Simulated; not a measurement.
## KCuO2: relaxation

The input file (plane waves):

```yaml
crystal:
  lattice:
    - [2.18802146, 5.8508944, 0.0]
    - [2.18802146, -5.8508944, 0.0]
    - [0.0, 0.0, -5.4182913]
  atoms:
    - { symbol: Cu, position: [0.0059, 0.9941, 0.75] }
    - { symbol: Cu, position: [0.9941, 0.0059, 0.25] }
    - { symbol: K, position: [0.3005, 0.6995, 0.75] }
    - { symbol: K, position: [0.6995, 0.3005, 0.25] }
    - { symbol: O, position: [0.1049, 0.8951, 0.0] }
    - { symbol: O, position: [0.8951, 0.1049, 0.5] }
    - { symbol: O, position: [0.8951, 0.1049, 0.0] }
    - { symbol: O, position: [0.1049, 0.8951, 0.5] }
  symmetry: { tolerance: 0.0003 }
kpoints:
  mp_grid: { grid: [5, 5, 4], shift: [0, 0, 0] }
magnetization:
  spin_polarized: false
scf:
  occupations: { method: fermi_dirac }
  lower_state_search: "off"
hamiltonian:
  pseudopotentials: { kind: paw }
  xc: r2scan
basis:
  ecutwfc: 500
  fft_grid_basis: typed
relax:
  max_steps: 40
output:
  forces: true
  stress: true
  eigenvalues: true
  bader: true
  populations: true
  elf: true
  write_potential: true
  volumetric_format: npy
  dos:
    e_range: [-12, 8]
    de: 0.05
    projected: { site_lists: { Cu: [Cu], K: [K], O: [O] } }
checkpoint:
  read: saved_state
```

Launch command:

```bash
dft run input.yaml --threads 2 --pin off --max-ram 3584MiB --backend cpu --events-out ev --progress --plain --runs-dir out
```

Origin of the cell: a database entry, scaled a little.

The smearing width isn't typed, so it takes its default of 0.1 eV.

The saved state is a converged single point of the same cell.

Steps:

```
step  ΔF (meV/atom)  max force component (eV/Å)  SCF iterations  step was
   1            0.0                       1.791               8  accepted
   2           -8.6                       1.113               6  accepted
   3          -15.0                       0.100               6  accepted
   4          -15.2                       0.005               6  accepted
   5          -15.2                       0.005               2  accepted
```

Step 1, with forces in eV/Å:

```xyz
8
Lattice="2.188 5.851 0.000 2.188 -5.851 0.000 0.000 0.000 -5.418" Properties=species:S:1:pos:R:3:forces:R:3 pbc="T T T" step=1
Cu    2.188   -5.782   -4.064    0.000   -1.791    0.000
Cu    2.188    5.782   -1.355    0.000    1.791    0.000
K     2.188   -2.335   -4.064    0.000    0.086    0.000
K     2.188    2.335   -1.355    0.000   -0.086    0.000
O     2.188   -4.623    0.000    0.000   -0.091   -0.863
O     2.188    4.623   -2.709    0.000    0.091   -0.863
O     2.188    4.623    0.000    0.000    0.091    0.863
O     2.188   -4.623   -2.709    0.000   -0.091    0.863
```

Step 2, with forces in eV/Å:

```xyz
8
Lattice="2.188 5.851 0.000 2.188 -5.851 0.000 0.000 0.000 -5.418" Properties=species:S:1:pos:R:3:forces:R:3 pbc="T T T" step=2
Cu    2.188   -5.800   -4.064    0.000   -1.113    0.000
Cu    2.188    5.800   -1.355    0.000    1.113    0.000
K     2.188   -2.298   -4.064    0.000   -0.056    0.000
K     2.188    2.298   -1.355    0.000    0.056    0.000
O     2.188   -4.627   -0.005    0.000   -0.072   -0.577
O     2.188    4.627   -2.714    0.000    0.072   -0.577
O     2.188    4.627    0.005    0.000    0.072    0.577
O     2.188   -4.627   -2.705    0.000   -0.072    0.577
```

Step 3, with forces in eV/Å:

```xyz
8
Lattice="2.188 5.851 0.000 2.188 -5.851 0.000 0.000 0.000 -5.418" Properties=species:S:1:pos:R:3:forces:R:3 pbc="T T T" step=3
Cu    2.188   -5.828   -4.064    0.000    0.091    0.000
Cu    2.188    5.828   -1.355    0.000   -0.091    0.000
K     2.188   -2.342   -4.064    0.000    0.017    0.000
K     2.188    2.342   -1.355    0.000   -0.017    0.000
O     2.188   -4.638   -0.024    0.000    0.100    0.027
O     2.188    4.638   -2.733    0.000   -0.100    0.027
O     2.188    4.638    0.024    0.000   -0.100   -0.027
O     2.188   -4.638   -2.686    0.000    0.100   -0.027
```

Step 5, with forces in eV/Å:

```xyz
8
Lattice="2.188 5.851 0.000 2.188 -5.851 0.000 0.000 0.000 -5.418" Properties=species:S:1:pos:R:3:forces:R:3 pbc="T T T" step=5
Cu    2.188   -5.825   -4.064    0.000    0.001    0.000
Cu    2.188    5.825   -1.355    0.000   -0.001    0.000
K     2.188   -2.334   -4.064    0.000    0.001    0.000
K     2.188    2.334   -1.355    0.000   -0.001    0.000
O     2.188   -4.633   -0.023    0.000   -0.004   -0.005
O     2.188    4.633   -2.732    0.000    0.004   -0.005
O     2.188    4.633    0.023    0.000    0.004    0.005
O     2.188   -4.633   -2.686    0.000   -0.004    0.005
```

* Free energy lowered by: 15.2 meV/atom
* Final pressure: -0.63 GPa
* Relaxation steps listed: 5
* Formation energy (elements under the same functional, gases as molecules, uncorrected): -1.161 eV/atom

Caveats: the SCF threshold is looser than advised for a stress; the relaxation held the start's symmetry, so the end may be a saddle point.

Time: 100 s of wall time on 2 CPU thread(s) of a shared host, from a saved density.
